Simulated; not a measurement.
The system is Cu3Ni.

```
Cu Ni
1.0
     1.31616   -2.06036    0.00000
     1.31616    2.06036    0.00000
     0.00000    0.00000    8.24586
Cu Ni
3 1
Direct
  0.50000 0.50000 0.24669
  0.00000 0.00000 0.50000
  0.50000 0.50000 0.75331
  0.00000 0.00000 0.00000
```

The cell comes from a database or a generator and needn't be the stable form of this composition.

Base run:

| Quantity | Value |
| --- | --- |
| Program | unnamed code |
| Functional | r2SCAN |
| Potentials or basis | all-electron LAPW, scalar-relativistic |
| Cutoff | 308 eV |
| Density cutoff | 1230 eV |
| Basis error allowed | 0.002 eV/atom |
| k mesh | 12 × 12 × 4 |
| Occupations | fermi-dirac, width 0.05 eV |
| Spin | collinear spin, ferromagnetic start |
| Starting moments | [0.6, 0.6, 0.6, 1.0] μB |

Its results: pressure 0.1 GPa; net moment 0.19 μB per cell; largest force 0.015 eV/Å.

Task: After a change of settings the same cell gave: pressure -8.3 GPa; net moment 0.00 μB per cell; largest force 0.019 eV/Å. Which change was it?
A. functional from r2SCAN to PBEsol
B. functional from r2SCAN to LDA
C. functional from r2SCAN to PBEsol; basis error allowed from 0.002 eV/atom to 0.001 eV/atom

Result: B.

Not every run made on this cell is shown here.

Wall time of the runs with 4 atoms in the input: PBEsol single point, 1.7 min; PBEsol band structure, 2.2 min; LDA band structure, 2.2 min; r2SCAN band structure, 2.4 min. They ran on 4 threads of AMD EPYC 7R43 (Zen 3) or Arm Neoverse V2. This isn't a like-for-like benchmark. The hosts were shared, so the times are rough. The program was a development build.
